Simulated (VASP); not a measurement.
HfCo:

```
Hf Co
1.0
     1.58300   -4.69880    0.00000
     1.58300    4.69880    0.00000
     0.00000    0.00000    4.18000
Hf Co
2 2
Direct
  0.14052 0.85948 0.25000
  0.85948 0.14052 0.75000
  0.41517 0.58483 0.25000
  0.58483 0.41517 0.75000
```

The cell comes from a database or a generator and needn't be the stable form of this composition.

Base run:

```yaml
Program: VASP 6.6.1
Functional: LDA
Potentials_or_basis: VASP PAW LDA potentials, release 64 (Hf_pv, Co)
Cutoff: 520 eV
k_mesh: 7 × 7 × 5
Occupations: fermi-dirac, width 0.05 eV
Spin: collinear spin, antiferromagnetic start
Starting_moments: "[0.0, 0.0, 2.0, -2.0] μB"
Hubbard_terms: Co d U = 3 eV, Hf d U = 3 eV
```

Its results: band gap on the k mesh none (metal or under the smearing width); pressure -2.5 GPa; net moment 0.00 μB per cell; site moments Hf -0.05, +0.05; Co -0.63, +0.63 μB; largest force 0.090 eV/Å.

Problem. The run is repeated on the same cell with these changes: hubbard terms from Co d U = 3 eV, Hf d U = 3 eV to Co d U = 2 eV, Hf d U = 2 eV. What comes out?

Solution. Band gap on the k mesh none (metal or under the smearing width); pressure -5.4 GPa; net moment 0.00 μB per cell; site moments Hf -0.03, +0.03; Co -0.34, +0.34 μB; largest force 0.123 eV/Å.

Caveats: the U is typed as a test and isn't derived for this compound.

Not every run made on this cell is shown here.

Timing: of two timed runs behind this (LDA+U single point; inputs of 4 atoms), the shorter took 3.2 min of wall time and the longer 3.6 min, on one MPI rank of AMD EPYC 9R45 (Zen 5). Launch command: `mpirun -np 1 vasp_std > vasp.out`. The hosts were shared with other jobs, which can slow a run.
